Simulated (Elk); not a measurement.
# Sb: band structure with PBEsol

Crystal: Sb.

```
Sb
1.0
     0.00000    2.37124    2.37124
     2.37124    0.00000    2.37124
     2.37124    2.37124    0.00000
Sb
1
Cartesian
  0.0000 0.0000 0.0000
```

This isn't the form of Sb at room conditions, which is rhombohedral.

| Quantity | Value |
| --- | --- |
| Program | Elk 11.2.3 (patched build) |
| Task | band structure |
| Functional | PBEsol |
| Potentials or basis | APW+lo |
| rgkmax | 8 |
| k mesh | 10 × 10 × 10 |
| Occupations | fermi-dirac, width 0.05 eV |
| Spin | no spin polarisation |
| Band path | G-X-W-K-G-L-U-W-L-K |
| tasks | [0, 21] |
| Muffin-tin radii | Sb 2.6 bohr |
| gmaxvr | 14 |
| lmaxapw | 9 |
| lmaxo | 8 |
| nrmtscf | 1.5 |
| nempty | 8 |
| epspot | 1e-06 |
| epsengy | 1e-05 |
| maxscl | 120 |
| tforce | yes |

```
Band gap along the path              : none (metal or under the smearing width)
Density of states at the Fermi level : 0.85 states/eV per cell
```

Levels at the corners of the path, in eV from the Fermi level:
```
point  band 4  band 5  band 6  band 7  band 8  band 9  band 10  band 11
    Γ  -29.14  -29.14  -12.99    5.42    5.42    5.42    10.60    10.60
    X  -29.09  -29.09   -7.53   -4.94    0.41    0.41     4.20     4.71
    W  -29.12  -29.09   -7.29   -3.16   -3.16   -1.51     9.50    11.34
    K  -29.12  -29.10   -7.55   -4.04   -3.00    1.25     5.15    10.25
    Γ  -29.14  -29.14  -12.99    5.42    5.42    5.42    10.60    10.60
    L  -29.10  -29.10   -9.17   -5.85    3.71    3.71     8.47     9.56
    U  -29.12  -29.10   -7.55   -4.04   -3.00    1.25     5.15    10.25
    W  -29.12  -29.09   -7.29   -3.16   -3.16   -1.51     9.50    11.34
    L  -29.10  -29.10   -9.17   -5.85    3.71    3.71     8.47     9.56
    K  -29.12  -29.10   -7.55   -4.04   -3.00    1.25     5.15    10.25
```

Wall time 6 s on 2 threads of Arm Neoverse V2, with other jobs on the host, peak memory 0.09 GiB.

Caveat: spin-orbit coupling is left out, which moves the levels of the heavy elements; some core charge leaks from the spheres.
